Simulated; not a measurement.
Clean, relaxed (100) surface of GaP, space group F-43m (No. 216) (top face towards +c; atoms held fixed, by place in the list: 1, 2, 3):

```
CELL_PARAMETERS angstrom
3.85409 0.00000 0.00000
0.00000 3.85409 0.00000
0.00000 0.00000 23.81312
ATOMIC_POSITIONS crystal
P 0.00000 0.50000 0.35695
Ga 0.50000 0.50000 0.41417
P 0.50000 0.00000 0.47139
Ga 0.00000 0.00000 0.52697
P 0.00000 0.50000 0.58617
Ga 0.50000 0.50000 0.64507
```

All numbers below come from DFT r2SCAN, scalar-relativistic, plane waves, PAW. Settings: cutoff 500 eV, Γ-centred mesh 7×7×1 on the computed 6-atom cell, Gaussian smearing of 0.05 eV; no spin polarisation. A dipole correction removes the field between periodic images along c.

E_ads counts from the clean slab and the free adsorbate (spin-polarised where it has unpaired electrons); negative means bound. With the adsorbate the cell is lengthened along c to keep the vacuum.

(1) Zn (atom) is put on the top face (one adsorbate per 14.9 Å²) at each of these sites and relaxed. Order them from strongest to weakest binding.
A. top (Ga) at (0.50, 0.50)
B. hollow (Ga-Ga) at (0.00, 0.00)

Each end is the local minimum or symmetric point that its start leads to. The slab is only 6.8 Å thick, so the energies aren't converged with thickness.

For at least one of the starts the bottom face's work function also shifts by over 0.1 eV: the slab is too thin to screen the adsorbate, so the work functions aren't converged with thickness.

Results:

(1) B (-1.46 eV), A (-0.70 eV).

Wall time of the runs, where recorded: r2SCAN cell relaxation (2 atoms), 9.9 s on one thread; r2SCAN single point, 36 s on 4 threads; r2SCAN relaxation (3 runs, 6 to 7 atoms), 98 s to 5.1 min each on 2 threads. They ran on Arm Neoverse V1 or Arm Neoverse V2 (where recorded). The times give a sense of scale, and aren't a controlled comparison. Some hosts were shared, so the times are rough. The program was a development build.
